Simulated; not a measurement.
# A single-point run on GaCuSe2

Aim: for GaCuSe2, a database entry, slightly rescaled, find its forces and stress, its levels, and how its atoms share the electrons. The atoms and the cell stay fixed.

Program: an electronic-structure code. Level of theory: DFT, PBE0, no spin polarisation, plane waves, PAW. These are calculated values, not measurements.

### 1 The structure

It takes space group I-42d (No. 122, tetragonal). Conventional cell: a = 5.692 Å, b = 5.692 Å, c = 11.170 Å, α = 90.00°, β = 90.00°, γ = 90.00°. Around Cu (site symmetry -4) lie 4 Se at 2.45 Å. Ga (site symmetry -4) is surrounded by 4 Se at 2.45 Å. Se (site symmetry 2) has 2 Ga at 2.45 Å and 2 Cu at 2.45 Å as nearest neighbours.

As a file:

```
CELL_PARAMETERS angstrom
0.00000 5.69248 0.00000
5.69248 0.00000 0.00000
2.84624 2.84624 -5.58500
ATOMIC_POSITIONS crystal
Cu 0.00000 0.00000 0.00000
Cu 0.75000 0.25000 0.50000
Ga 0.50000 0.50000 0.00000
Ga 0.25000 0.75000 0.50000
Se 0.37500 0.37562 0.75000
Se 0.62438 0.12500 0.25000
Se 0.87500 0.87438 0.75000
Se 0.12562 0.62500 0.25000
```

### 2 The run

Contents of input.yaml:

```yaml
crystal:
  lattice:
    - [0.0, 5.692482, 0.0]
    - [5.692482, 0.0, 0.0]
    - [2.846241, 2.846241, -5.584997]
  atoms:
    - { symbol: Cu, position: [0.0, 0.0, 0.0] }
    - { symbol: Cu, position: [0.75, 0.25, 0.5] }
    - { symbol: Ga, position: [0.5, 0.5, 0.0] }
    - { symbol: Ga, position: [0.25, 0.75, 0.5] }
    - { symbol: Se, position: [0.375, 0.37562, 0.75] }
    - { symbol: Se, position: [0.62438, 0.125, 0.25] }
    - { symbol: Se, position: [0.875, 0.87438, 0.75] }
    - { symbol: Se, position: [0.12562, 0.625, 0.25] }
  symmetry: { tolerance: 0.0003 }
kpoints:
  mp_grid: { grid: [2, 2, 2], shift: [0, 0, 0] }
magnetization:
  spin_polarized: false
scf:
  occupations: { method: fermi_dirac }
hamiltonian:
  pseudopotentials: { kind: paw }
  xc: pbe0
basis:
  ecutwfc: 420
  fft_grid_basis: typed
output:
  forces: true
  stress: true
  eigenvalues: true
  bader: true
  populations: true
  elf: true
  write_potential: true
  volumetric_format: npy
  dos:
    e_range: [-12, 8]
    de: 0.05
    projected: { site_lists: { Cu: [Cu], Ga: [Ga], Se: [Se] } }
    method: { smearing: { sigma: 0.1, scheme: gaussian } }
```

Before running it: what results should come out? Wanted: largest force; pressure; gap; Bader charges.

As calculated:

```
                                      quantity                           value
                                 largest force                0.155 eV/Å on Se
                                      pressure                        -1.5 GPa
formation energy (elements from separate runs)                   -0.63 eV/atom
                                    gap (mesh)                 1.97 eV, direct
                                 Bader charges  Cu +0.40, Ga +1.13, Se -0.77 e
```

**Reading.** It is gapped: 1.97 eV, direct at the points sampled; within 0.7 eV of the edges the states project mainly on Se p (59 %) and Cu d (36 %) below and Ga s (32 %), Cu s (27 %) and Se s (27 %) above. The pressure of -1.5 GPa says the cell is too large. By Bader's partition Ga gives up most (+1.13 e) and Se takes most (-0.77 e). Set against separate runs on the elements (Cu fcc, alpha-Ga (Cmce), Se trigonal (grey) selenium), it forms at -0.63 eV per atom, which says nothing yet of rival compounds.

Measured gap of GaCuSe2: 1.72 eV (“Growth and anisotropy of transport properties of CuGaSe2 single crystals”, 2018, pmc:6251020). This calculation gives 1.97 eV (+14.6 %). 2 values of this kind are on record in papers (1.7 to 1.72 eV); this one was drawn at random among those near their median. The calculation is for zero temperature, without spin-orbit coupling, at a pressure of -1.5 GPa, and reads a Kohn-Sham gap on the points sampled.

Limits of this run: hybrid functional on a coarse k mesh, so gap or metal on the mesh may not be true; the exchange threshold is loose for a stress; the SCF threshold is loose for a stress.

**Sources of the measured values.**

Ellipsometry at room temperature on a single crystal, grown from indium solvent and containing a little In in place of Ga, gives a valence-band top with a spin-orbit splitting of 0.227 eV and a crystal-field splitting $-\Delta_{cf}$ of 0.093 eV, the sign being reversed [1]. Both are parameters derived from the three lowest gap energies; with both interactions present, neither equals a separation between adjacent levels at $\Gamma$.

In the same crystal the $E_1(A)$ transition, fitted as a critical point, lies at $3.127 \pm 0.002$ eV for $\mathbf{E} \parallel c$ and $3.247 \pm 0.005$ eV for $\mathbf{E} \perp c$ [1]. The ordinary refractive index is 2.904 at 1.4 eV [1]; dispersion places this above the static electronic limit.

A Cu-poor, polycrystalline co-evaporated film on soda-lime glass, possibly with a trace of Cu$_2$Se, has a direct gap of $1.62 \pm 0.01$ eV from a Tauc plot [2]. This is a little below the usual crystal value of about 1.7 eV, and it is an absorption-edge extrapolation, not a fitted critical point. Against a static calculation without spin-orbit coupling, that coupling lowers the gap by roughly 0.05 eV, and lattice vibrations lower it further.

Sources

[1] "Optical functions and electronic structure of CuInSe2, CuGaSe2, CuInS2, and CuGaS2" (2001, arXiv:cond-mat/0112048)
[2] "Surface and Bulk Effects of K in Cu$_{1-x}$K$_x$In$_{1-y}$Ga$_y$Se$_2$ Solar Cells" (2017, arXiv:1704.01593)

“Growth and anisotropy of transport properties of CuGaSe2 single crystals”, 2018, pmc:6251020 reports, for a bulk crystal of GaCuSe2: band gap 1.72 eV.

Cost: the run behind this (8 atoms in its input) took 1.9 min (wall time) on 2 threads (processor not recorded). The program was a development build.
